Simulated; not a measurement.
**CaF2 (Fluorite): the effect of functional**

Crystal: CaF2 (Fluorite).

```
CELL_PARAMETERS angstrom
0.00000 2.76694 2.76694
2.76694 0.00000 2.76694
2.76694 2.76694 0.00000
ATOMIC_POSITIONS crystal
Ca 0.00000 0.00000 0.00000
F 0.75000 0.75000 0.75000
F 0.25000 0.25000 0.25000
```

The cell isn't the ideal one: volume scaled by 1.04.

Alike in all runs:

| Quantity | Value |
| --- | --- |
| Program | unnamed code |
| Task | single point |
| Potentials or basis | all-electron LAPW, scalar-relativistic |
| Basis error allowed | 0.002 eV/atom |
| k mesh | 8 × 8 × 8 |
| Occupations | fermi-dirac, width 0.05 eV |
| Spin | no spin polarisation |

Question: One run gave: gap on the mesh 7.72 eV; pressure -4.1 GPa. Which functional did it use?
A. LDA
B. PBEsol
C. r2SCAN

Answer: C.

```tsv
functional	cutoff	gap on the mesh (eV)	pressure (GPa)
LDA	233 eV (chosen from the basis error)	6.69	-9.0
PBEsol	234 eV (chosen from the basis error)	6.88	-4.7
r2SCAN	234 eV (chosen from the basis error)	7.72	-4.1
```

A k mesh can miss the band edges.

Wall-clock times with 3 atoms in the input: r2SCAN single point, 4.8 s; PBEsol single point, 5 s; LDA single point, 5.6 s. They ran on 2 threads of AMD EPYC 7R43 (Zen 3). This isn't a like-for-like benchmark. The hosts were shared, so the times are rough. The program was a development build.
